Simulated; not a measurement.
A plane-wave DFT run (scalar-relativistic PAW potentials unless the input names others): input and command.

```yaml
crystal:
  lattice:
    - [0.0, 3.3427261536, 3.3427261536]
    - [3.3427261536, 0.0, 3.3427261536]
    - [3.3427261536, 3.3427261536, 0.0]
  atoms:
    - { symbol: Zr, position: [0.0, 0.0, 0.0] }
    - { symbol: Cu, position: [0.75, 0.75, 0.75] }
    - { symbol: Cu, position: [0.3758511649, 0.8724465054, 0.3758511649] }
    - { symbol: Cu, position: [0.3758511649, 0.3758511649, 0.8724465054] }
    - { symbol: Cu, position: [0.3758511649, 0.3758511649, 0.3758511649] }
    - { symbol: Cu, position: [0.8724465054, 0.3758511649, 0.3758511649] }
basis:
  ecutwfc: 500
kpoints:
  mp_grid: { grid: [10, 10, 10] }
hamiltonian:
  xc: r2scan
scf:
  occupations: { method: gaussian, width: 0.1 }
  max_iter: 100
output:
  forces: true
  eigenvalues: true
  stress: true
relax:
  Adjacent_minimum: "off"
  f_tol: 0.01
  max_steps: 30
```

```bash
dft run input.yaml --threads 1 --pin off --max-ram 2560MiB --backend cpu --events-out ev --progress --plain --runs-dir out
```

Q: Will this input run?

A: The program refuses it, because of a misspelt key (the key relax.adjacent_minimum typed as Adjacent_minimum). With the key spelt rightly it is accepted.

Abridged log:
```
Error: YAML parse error: error: line 27 column 3: unknown field `Adjacent_minimum`, expected one of f_tol, exx_force_gate, max_steps, escape_saddle, max_displacement, constraints, restrain, density_extrapolation, adjacent_minimum, cell, random_displacement
  --> <input>:27:3
   |
25 |   stress: true
26 | relax:
27 |   Adjacent_minimum: "off"
   |   ^ unknown field `Adjacent_minimum`, expected one of f_tol, exx_force_gate, max_steps, escape_saddle, max_displacement, constraints, restrain, density_extrapolation, adjacent_minimum, cell, random_displacement
28 |   f_tol: 0.01
29 |   max_steps: 30
   |
```